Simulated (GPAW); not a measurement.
Runs of GPAW 26.7.0 on ScF3. It takes space group Pm-3m (No. 221, cubic). The conventional cell has a = 4.012 Å, b = 4.012 Å, c = 4.012 Å, α = 90.00°, β = 90.00°, γ = 90.00°. Sc (site symmetry m-3m) is surrounded by 6 F at 2.01 Å. F (site symmetry 4/mmm) is surrounded by 2 Sc at 2.01 Å. 

```tsv
task	level	potentials or basis	U	k mesh	cutoff (eV)	smearing	band path	band points	kernel	response ecut	response k mesh	gap on the mesh (eV)	pressure (GPa)
band structure	PBEsol+U	PAW data sets generated in the run's folder for this functional, pw	Sc d U = 6 eV	7 × 7 × 7	800	fermi-dirac 0.05 eV	GXMGRX,MR	80	-	-	-	(a)	5.5
band structure	LDA+U	the program's PAW data sets (release 1.2.1) made for this functional, pw	Sc d U = 4.5 eV	6 × 6 × 6	800	fermi-dirac 0.05 eV	GXMGRX,MR	100	-	-	-	(c)	-0.3
band structure	PBEsol+U	PAW data sets generated in the run's folder for this functional, pw	Sc d U = 4 eV	7 × 7 × 7	800	fermi-dirac 0.05 eV	GXMGRX,MR	80	-	-	-	7.60	3.5
band structure	PBEsol+U	PAW data sets generated in the run's folder for this functional, pw	Sc d U = 1 eV	7 × 7 × 7	800	fermi-dirac 0.05 eV	GXMGRX,MR	80	-	-	-	6.61	(d)
eps q	r2SCAN+U	GPAW PAW data sets (gpaw-data 1.2.1), pw	Sc d U = 8 eV	6 × 6 × 6	650	fermi-dirac 0.001 eV	-	-	RPA	50 eV	7 × 7 × 7	(b)	-
band structure	r4SCAN	GPAW PAW data sets (gpaw-data 1.2.1), pw	-	6 × 6 × 6	800	fermi-dirac 0.05 eV	GXMGRX,MR	80	-	-	-	7.14	-1.0
band structure	LDA	the program's PAW data sets (release 1.2.1) made for this functional, newer versions, pw	-	6 × 6 × 6	800	fermi-dirac 0.05 eV	GXMGRX,MR	100	-	-	-	6.20	-3.8
```

Alike in all rows: no spin polarisation; cell as given.

Question: Fill in the values left out.

Answer: (a) 7.75; (b) 8.39; (c) 7.47; (d) 0.5.

Caveats: the PAW data sets were made with another functional, which shifts forces and pressure a little (some runs); response on these states lacks terms of the Hamiltonian (some runs); an odd mesh through Γ misses points on the zone boundary, where band edges often lie (some runs).

Not every run made on this cell is shown here.

Cost: 7 timed runs behind this (inputs of 4 atoms) needed 2.7 to 3.4 min of wall time each (median 3 min), on one thread of various AMD EPYC, Arm Neoverse and Intel Xeon processors. Among them: r4SCAN band structure, 2.7 min; LDA band structure, 2.8 min; LDA+U band structure, 3 min; PBEsol+U band structure (3 runs), 3 to 3.4 min each. Each time covers all that its run computed. The hosts were shared with other jobs.
